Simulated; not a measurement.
# Sr2CuO3 (Immm): band structure with PBE

Aim: the band structure of Sr2CuO3 with PBE.

Everything below comes from runs of the program. Logs are shortened: lines on timing, memory, paths and dates and some standing lists are left out, and cuts for length are marked.

## 1. The crystal as given

It takes space group Immm (No. 71, orthorhombic). The conventional cell has a = 3.485 Å, b = 3.912 Å, c = 12.688 Å, α = 90.00°, β = 90.00°, γ = 90.00°. Around Sr (site symmetry mm2) lie 7 O at 2.52 to 2.62 Å. Cu (site symmetry mmm) has 4 O at 1.95 to 1.96 Å as nearest neighbours. Around O (site symmetry mmm) lie 2 Cu at 1.96 Å. Around O (site symmetry mm2) lie 1 Cu at 1.95 Å.

## 2. Band structure, PBE

input.yaml

```yaml
crystal:
  lattice:
    - [-1.7425, 1.956, 6.344]
    - [1.7425, -1.956, 6.344]
    - [1.7425, 1.956, -6.344]
  atoms:
    - { symbol: Sr, position: [0.8524, 0.3524, 0.5] }
    - { symbol: Sr, position: [0.1476, 0.6476, 0.5] }
    - { symbol: Cu, position: [0.5, 0.0, 0.5] }
    - { symbol: O, position: [0.0, 0.0, 0.0] }
    - { symbol: O, position: [0.654, 0.154, 0.5] }
    - { symbol: O, position: [0.346, 0.846, 0.5] }
hamiltonian:
  xc: pbe
  pseudopotentials: { kind: paw, core: large }
kpoints:
  mp_grid: { grid: [10, 10, 10] }
  band_path:
    path:
      - [[0.0, 0.0, 0.0], [-0.2688607619, 0.2688607619, 0.2688607619], [-0.4950950209, 0.4950950209, 0.042626503], [-0.5, 0.5, 0.0], [-0.75, 0.25, 0.25], [-0.5, 0.0, 0.5], [-0.7311392381, -0.2688607619, 0.7311392381], [-0.5, -0.5, 0.5], [0.0, 0.0, 0.0], [-0.2737657411, 0.2737657411, -0.2737657411], [-0.5, 0.0, 0.0], [-0.75, 0.25, 0.25]]
      - [[-0.5049049791, 0.5049049791, -0.042626503], [-0.2737657411, 0.2737657411, -0.2737657411]]
      - [[-0.7262342589, -0.2737657411, 0.2737657411], [-0.5, -0.5, 0.5]]
    npoints: 14
scf:
  occupations: { method: fermi_dirac, width: 0.05 }
  n_extra_bands: 15
output:
  forces: true
  stress: true
  eigenvalues: true
  fatbands: false
```

Potentials or basis: built-in PAW.

Launch:

```sh
$ dft run input.yaml --threads 2 --pin off --max-ram 5120MiB --backend cpu --events-out ev --progress --plain --runs-dir out
```

The log of the run:

```text
Warning: of Sr, Cu the run reads no dataset of the core that `hamiltonian.pseudopotentials.core` asks for: this build lists none beside the file that it uses, or the input names that file
Warning: RAYON_NUM_THREADS=2 ignored (pool sized by the plan → 2); use --threads N
basis.fft_grid_basis auto: the FFT boxes are laid along the combinations [[1, 0, 1], [0, 1, 1], [0, 0, 1]] of the cell's own vectors, 3.912, 3.485 and 6.864 Å long. The dense box has 27×24×48 points. Along the cell's own vectors, as sized, it would have 48×48×48, 3.56 times as many. Of the 8 symmetry operations that the crystal satisfies within crystal.symmetry.tolerance (time reversal apart; of a slab, those that keep its plane) the dense box along the cell's own vectors carries 8, and the one as laid loses 6 of those. basis.fft_grid_basis: typed keeps the cell's own vectors: state it where this run's energies or levels are differenced outside the engine with another run's, or held beside a run that keeps those vectors.
scf.n_extra_bands = 15 over 29 filled bands (N_el = 57.0): the run solves 44 bands
Engine: dft, aarch64-unknown-linux-gnu
Pseudopotentials: kind: paw
Pseudopotential: Sr, paw, valence charge 10, recommended cutoff 420 eV (normal), Sr.paw
Pseudopotential: Cu, paw, valence charge 19, recommended cutoff 420 eV (normal), Cu.paw
Pseudopotential: O, paw, valence charge 6, recommended cutoff 420 eV (normal), O.paw
Functional definition: PBE
  parameter kappa = 0.804
  parameter beta = 0.06672455060314922
  exchange = pbe_x(kappa = kappa, mu = beta*pi^2/3)
  correlation = pbe_c(beta = beta)
Crystal: 6 atoms, lattice volume = 86.490 Å³
Basis set: ecut = 420 eV, 1699 PW (Γ), FFT grids on a1+a3, a2+a3, a3, exchange–correlation on 54×48×96 points (8 copies of the dense FFT grid, shifted against one another)
Bands: 44, of which v1, the nominal top of the filled ones, is band 29 counted from 1 (28 counted from 0)
Symmetry: 8 space group operations
Space group: Immm (ITA 71), of the structure as read, at distance tolerance 4.4e-5 Å
k-points: 171 of 1000
Non-local potential: Sr, projectors of the file, l = 0: 3, l = 1: 2, l = 2: 2
Non-local potential: Cu, projectors of the file, l = 0: 3, l = 1: 2, l = 2: 3, l = 3: 1
Non-local potential: O, projectors of the file, l = 0: 2, l = 1: 2, l = 2: 1
PAW form: soft (Blöchl's): semilocal exchange-correlation on the pseudo side does not see the compensation charge
PAW one-centre angular grid: Sr, 110 points (default); XC on 64 Gauss nodes
PAW one-centre angular grid: Cu, 590 points (default); XC on 64 Gauss nodes
PAW one-centre angular grid: O, 110 points (default); XC on 64 Gauss nodes
Initial density: superposition of atomic densities (neutral atoms: chi_scale 0, normalization atom), corrected by the library's trained network
Initial wavefunctions: pseudopotential atomic-orbital guess
Functional: x = pbe(κ = 0.804, μ = 0.2195149727645171), c = pbe(β = 0.06672455060314922)
SCF iter   1: F=—  HF=-15420.943538 eV  |F-HF|=—  |Δ(HF+E_count)|=         —  Δρ=1.96e-3  dr2=2.50e-3  ethr=1.77e-3  ⟨swp⟩=7.7  Hψ=38466  notcnv=0  defer=514
preconditioner: auto → Resta (q_TF=auto, 2.545 Å⁻¹)  ε∞=3.9  [insulator: Δε(μ)=0.356 eV  Ē_g=15.844 eV  σ=0.050 eV  W_gap=0.94  n_scr=24 (ndim 8)  ℏωp=26.8 eV  f_vac=0.010  D(μ)=0.09/eV (n_scr^D=0)  ε∞_Penn≈3.9]
SCF iter   2: F=—  HF=-15420.948063 eV  |F-HF|=—  |Δ(HF+E_count)|=   4.52e-3  Δρ=1.33e-3  dr2=1.20e-3  ethr=4.39e-6  ⟨swp⟩=3.5  Hψ=15993  notcnv=0  defer=1108
SCF iter   3: F=—  HF=-15420.948055 eV  |F-HF|=—  |Δ(HF+E_count)|=   8.01e-6  Δρ=6.48e-4  dr2=3.21e-4  ethr=2.10e-6  ⟨swp⟩=2.1  Hψ=8323  notcnv=0  defer=1108
SCF iter   4: F=—  HF=-15420.948105 eV  |F-HF|=—  |Δ(HF+E_count)|=   5.09e-5  Δρ=2.32e-4  dr2=3.42e-5  ethr=5.63e-7  ⟨swp⟩=2.0  Hψ=8357  notcnv=0  defer=1108
SCF iter   5: F=—  HF=-15420.947992 eV  |F-HF|=—  |Δ(HF+E_count)|=   1.14e-4  Δρ=9.81e-5  dr2=6.63e-6  ethr=6.01e-8  ⟨swp⟩=2.0  Hψ=11005  notcnv=0  defer=1108
SCF iter   6: F=—  HF=-15420.947992 eV  |F-HF|=—  |Δ(HF+E_count)|=   2.51e-7  Δρ=3.21e-5  dr2=9.23e-7  ethr=1.16e-8  ⟨swp⟩=2.5  Hψ=9808  notcnv=0  defer=1108
SCF iter   7: F=—  HF=-15420.947992 eV  |F-HF|=—  |Δ(HF+E_count)|=   1.45e-8  Δρ=1.06e-5  dr2=1.30e-7  ethr=1.62e-9  ⟨swp⟩=2.4  Hψ=8528  notcnv=0  defer=1108
SCF iter   8: F=-15420.947992 eV  HF=-15420.947992 eV  |F-HF|=1.69e-8  |Δ(HF+E_count)|=   1.86e-8  Δρ=4.01e-6  dr2=2.00e-8  ethr=1.75e-10  ⟨swp⟩=10.7  Hψ=36249  notcnv=0
SCF 1 converged in 8 iterations: F = -15420.947992 eV  dr2 = 2.00e-8
NSCF: frozen V_eff on 185 k-points
SCF converged after 8 iterations
Free energy (F): -15420.947992 eV
Harris-Foulkes:  -15420.947992 eV  (|F-HF|=1.69e-8)
Internal energy: -15420.946634 eV  (E = F + TS)
E sigma→0 (E₀):  -15420.947313 eV
Entropy (-TS):   -0.001357 eV (-0.226 meV/atom)
Fermi energy:    10.464097 eV
--- Per-component energies (eV) ---
  E_band       = -566.407305
  E_kinetic    = 1319.077882
  E_local      = -8069.405548  (includes V_loc(G=0)·N_el)
  E_nonlocal   = 936.448039
  E_hartree    = 3303.787198
  E_xc         = -661.537777
  E_vxc        = -727.406677  (∫ρ·V_xc dr)
  E_paw        = -7522.204322  (= ΣΔE_a)
  E_vpaw       = -632.693626  (= ΣTr[D̂ρ^β])
  E_aug_tail   = 0.007652  (compensation charges beyond the density's cutoff)
  E_ewald      = -4727.119759
  E_smearing   = -0.001357  (= −TS)
  E_closure    = 0.000000  (closes the sum)
  Σ components = -15420.947992   (vs F -15420.947992, Δ=0.00e0)
--- Forces (eV/Å), atoms counted from 1 ---
  atom   1  Sr     0.00000000     0.00000000     0.11614535
  atom   2  Sr     0.00000000    -0.00000000    -0.11614535
  atom   3  Cu     0.00000000     0.00000000     0.00000000
  atom   4  O      0.00000000     0.00000000     0.00000000
  atom   5  O      0.00000000     0.00000000     0.16734779
  atom   6  O      0.00000000    -0.00000000    -0.16734779
  max |Σ_I F_I| component: 5.55e-17 eV/Å
--- Stress (GPa, compression-positive) ---
        3.221424      -0.000000       0.000000
       -0.000000       4.027422       0.000000
        0.000000       0.000000       2.095345
  P = ⅓ Tr σ = 3.1147 GPa (31.147 kbar)
--- Band table (eV; the first three rows and the last of 171) ---
  k-point 0: bands = ["-102.5077", "-59.9561", "-59.9503", "-59.7200", "-23.3966", "-23.2978", "-8.0827", "-7.1502", "-6.9497", "-5.4702", "-5.2966", "-5.1816", "-5.0842", "-5.0347", "-4.8563", "5.6097", "6.0016", "6.4622", "6.8612", "7.0474", "7.1408", "7.4175", "7.5586", "8.3547", "8.5202", "8.6912", "8.8646", "8.9895", "9.0718", "12.0690", "13.5395", "14.2520", "15.9540", "15.9861", "16.4831", "17.0256", "17.4855", "17.5936", "18.1081", "18.5430", "19.6544", "20.9806", "22.2444", "22.6677"]
  k-point 1: bands = ["-102.5077", "-59.9560", "-59.9503", "-59.7201", "-23.3836", "-23.2925", "-8.0501", "-7.2765", "-7.1018", "-5.4234", "-5.3030", "-5.1832", "-4.9885", "-4.9410", "-4.8350", "5.5047", "5.7750", "6.2251", "6.9527", "6.9550", "6.9591", "7.2621", "7.7987", "8.2338", "8.4554", "8.5089", "8.7541", "8.9533", "9.4385", "12.4135", "13.8849", "14.6727", "15.9379", "16.2960", "16.7304", "17.0045", "17.3262", "17.8852", "18.4966", "18.8372", "19.6055", "21.0304", "21.1821", "23.3247"]
  k-point 2: bands = ["-102.5077", "-59.9561", "-59.9503", "-59.7203", "-23.3496", "-23.2792", "-7.9900", "-7.4209", "-7.3015", "-5.5209", "-5.4131", "-5.1880", "-4.8458", "-4.8097", "-4.7387", "5.0227", "5.6135", "5.8860", "6.5597", "6.7856", "7.0558", "7.2736", "7.5457", "8.2825", "8.4330", "8.5490", "8.6522", "8.8202", "10.1309", "13.1387", "14.6084", "15.2593", "15.9671", "16.3691", "16.9988", "17.3060", "17.9489", "18.0035", "18.9273", "19.5323", "20.0655", "20.4204", "21.5010", "22.9752"]
  k-point 170: bands = ["-102.5077", "-59.9560", "-59.9503", "-59.7200", "-23.3765", "-23.3184", "-8.2100", "-7.0496", "-6.7000", "-5.4974", "-5.4047", "-5.2676", "-5.2249", "-5.0386", "-4.7397", "5.6218", "6.0388", "6.8121", "6.8351", "7.0291", "7.1234", "7.4464", "7.5589", "7.7326", "8.3687", "8.4542", "8.9963", "9.0688", "9.1974", "12.7093", "14.2328", "14.3113", "15.2900", "15.5756", "16.0116", "17.5518", "17.6578", "18.4370", "18.4722", "18.6075", "18.9542", "20.2792", "22.0150", "22.2062"]
```

It took 29 s on 2 threads of Arm Neoverse V1, shared host; peak memory 0.68 GiB.

Results:

```
Free energy            : -15420.9480 eV
Pressure               : 3.1 GPa
Largest force          : 0.167 eV/Å
Band gap on the k mesh : none (metal or under the smearing width)
```

Forces on the atoms (eV/Å):
```
Sr   0.000  0.000  0.116
Sr   0.000  0.000 -0.116
Cu   0.000  0.000  0.000
O    0.000  0.000  0.000
O    0.000  0.000  0.167
O    0.000  0.000 -0.167
```

Stress tensor (GPa, compression positive):
```
3.22 0.00 0.00
0.00 4.03 0.00
0.00 0.00 2.10
```

Levels at the corners of the path, in eV from the Fermi level:
| point | band 25 | band 26 | band 27 | band 28 | band 29 | band 30 | band 31 | band 32 |
| --- | --- | --- | --- | --- | --- | --- | --- | --- |
| Γ | -1.94 | -1.77 | -1.60 | -1.47 | -1.39 | 1.60 | 3.08 | 3.79 |
| X | -2.44 | -2.05 | -2.04 | -1.95 | -1.13 | 3.40 | 5.12 | 5.47 |
| L | -2.07 | -1.55 | -1.51 | -1.34 | 0.77 | 1.20 | 4.30 | 4.83 |
| T | -2.07 | -1.52 | -1.50 | -1.33 | 0.81 | 1.11 | 4.27 | 4.83 |
| W | -1.88 | -1.64 | -1.49 | -1.33 | 0.78 | 1.18 | 3.85 | 5.43 |
| R | -2.44 | -2.07 | -1.96 | -1.95 | -1.15 | 3.40 | 5.24 | 5.38 |
| X1 | -2.44 | -2.05 | -2.04 | -1.95 | -1.13 | 3.40 | 5.12 | 5.47 |
| Z | -2.10 | -2.01 | -1.47 | -1.40 | -1.27 | 2.25 | 3.77 | 3.85 |
| Γ | -1.94 | -1.77 | -1.60 | -1.47 | -1.39 | 1.60 | 3.08 | 3.79 |
| Y | -2.08 | -1.64 | -1.42 | -1.37 | 0.67 | 4.39 | 4.57 | 5.20 |
| S | -2.11 | -1.66 | -1.40 | -1.34 | 0.70 | 4.41 | 4.71 | 5.09 |
| W | -1.88 | -1.64 | -1.49 | -1.33 | 0.78 | 1.18 | 3.85 | 5.43 |
| L1 | -2.07 | -1.55 | -1.51 | -1.34 | 0.77 | 1.20 | 4.30 | 4.83 |
| Y | -2.08 | -1.64 | -1.42 | -1.37 | 0.67 | 4.39 | 4.57 | 5.20 |
| Y1 | -2.08 | -1.64 | -1.42 | -1.37 | 0.67 | 4.39 | 4.57 | 5.20 |
| Z | -2.10 | -2.01 | -1.47 | -1.40 | -1.27 | 2.25 | 3.77 | 3.85 |

Caveat: the pressure holds a Pulay correction of +0.4 GPa for the finite cutoff; an odd number of electrons without spin polarisation forces a metal; a magnetic or distorted state may lie lower; the run has no spin polarisation; semilocal functionals often make such compounds metallic where correlation or magnetic order opens a gap, which also shifts bond lengths.
